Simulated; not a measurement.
Theory: DFT PBEsol, scalar-relativistic, plane waves, PAW.

Settings: cutoff 420 eV, Γ-centred mesh 10×10×10 on the computed 4-atom cell, Gaussian smearing of 0.10 eV; no spin polarisation.

```
CELL_PARAMETERS angstrom
0.00000 3.62868 3.65933
3.60628 0.03666 3.62267
3.60628 3.59202 0.03666
ATOMIC_POSITIONS crystal
Na 0.98685 0.01315 0.01315
Na 0.24229 0.25771 0.25771
In 0.52256 0.47744 0.47744
In 0.74830 0.75170 0.75170
```

(1) Is this geometry at equilibrium? Which atom feels the largest force?

(2) Give all forces and the stress.

## Answers

(1) It isn't. Atom 3 (In) feels (0.63, 0.00, 0.00) eV/Å, 0.634 eV/Å in size.

(2)
```json
{"atom": "Na1", "Fx": "-0.220", "Fy": "0.000", "Fz": "0.000"}
{"atom": "Na2", "Fx": "-0.210", "Fy": "0.000", "Fz": "0.000"}
{"atom": "In3", "Fx": "0.634", "Fy": "0.000", "Fz": "0.000"}
{"atom": "In4", "Fx": "-0.204", "Fy": "0.000", "Fz": "0.000"}
```
Stress (GPa, compression positive):
```
 1.59  0.00  0.00
 0.00  1.62 -0.18
 0.00 -0.18  1.51
```

The PBEsol single point behind this (4 atoms in its input) needed 33 s (wall time) on one thread (processor not recorded). The program was a development build.
